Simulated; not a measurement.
Runs of the program on MnAu. The structure is tetragonal, space group P4/mmm (No. 123). The conventional cell has a = 3.189 Å, b = 3.189 Å, c = 3.310 Å, α = 90.00°, β = 90.00°, γ = 90.00°. Around Au (site symmetry 4/mmm) lie 8 Mn at 2.80 Å and 4 Au at 3.19 Å. Around Mn (site symmetry 4/mmm) lie 8 Au at 2.80 Å and 4 Mn at 3.19 Å. The cell comes from a database or a generator and needn't be the stable form of this composition.

| spin | fixed moment (μB) | k mesh | gap on the mesh (eV) | pressure (GPa) | moment (μB) |
| --- | --- | --- | --- | --- | --- |
| collinear, ferromagnetic start | 1.0 | 7 × 7 × 7 | - | -16.1 | 1.00 |
| collinear, ferromagnetic start | 2.0 | 7 × 7 × 7 | - | (a) | 2.00 |
| collinear, random start | - | 8 × 8 × 8 | none | -1.5 | 4.11 |
| off | - | 8 × 8 × 8 | none | -19.2 | - |
| collinear, ferromagnetic start | 8.0 | 7 × 7 × 7 | - | 52.8 | 8.00 |

Alike in all rows: task single point; level PBE; potentials or basis built-in PAW; cell as given; cutoff (eV) 420; smearing fermi-dirac 0.05 eV.

Problem. Fill in the values left out.

Solution. (a) -13.6.

Caveats: the total moment is fixed, so each spin has its own Fermi level (some runs); the thresholds are loose for stress (some runs); the pressure on the cell as given is tens of GPa (some runs).

A k mesh can miss the band edges, and the runs leave out spin-orbit coupling on Au.

A gap of «none» marks a metal or a gap under the smearing width.

Run times: 5 timed runs behind this (PBE single point; inputs of 2 atoms) took 1.4 to 17 s of wall time each (median 3.8 s), on 2 threads of Arm Neoverse V2. Launch command: `dft run input.yaml --threads 2 --pin off --max-ram 5632MiB --backend cpu --events-out ev --progress --plain --runs-dir out`. The hosts were shared, and the program was a development build.
